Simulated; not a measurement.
CuPd:

```
Pd Cu
1.0
     1.51733   -2.19697    0.00000
     1.51733    2.19697    0.00000
     0.00000    0.00000    4.18800
Pd Cu
1 1
Direct
  0.50000 0.50000 0.50000
  0.00000 0.00000 0.00000
```

The cell comes from a database or a generator and needn't be the stable form of this composition.

Base run:

```yaml
Program: an electronic-structure code
Functional: PBEsol
Potentials_or_basis: all-electron LAPW, inner shells corrected to Dirac's equation
Cutoff: 297 eV (chosen from the basis error)
Basis_error_allowed: 0.001 eV/atom
k_mesh: 11 × 11 × 7
Occupations: fermi-dirac, width 0.05 eV
Spin: no spin polarisation
```

Its results: pressure -8.4 GPa.

**Question.** After a change of settings the same cell gave: pressure -2.0 GPa. Which change was it?
A. potentials or basis from all-electron LAPW, inner shells corrected to Dirac's equation to all-electron LAPW, scalar-relativistic
B. potentials or basis from all-electron LAPW, inner shells corrected to Dirac's equation to all-electron LAPW, non-relativistic
C. potentials or basis from all-electron LAPW, inner shells corrected to Dirac's equation to all-electron PAW datasets made for the crystal
D. potentials or basis from all-electron LAPW, inner shells corrected to Dirac's equation to all-electron LAPW, scalar-relativistic; k mesh from 11 × 11 × 7 to 8 × 8 × 5

**Answer.** B.

Caveats: relativity is left out, which matters for the heavier elements (some runs).

The runs don't all hold the same shells in valence.

Time and hardware: 5 timed runs behind this (PBEsol band structure; inputs of 2 atoms) took 40 s to 2.4 min of wall time each (median 2.2 min), on one thread of Intel Xeon at 2.5 GHz (Skylake/Cascade Lake). Launch command: `dft run input.yaml --threads 1 --pin off --max-ram 3072MiB --backend cpu --events-out ev --progress --plain --runs-dir out`. The hosts were shared with other jobs. The program was a development build.
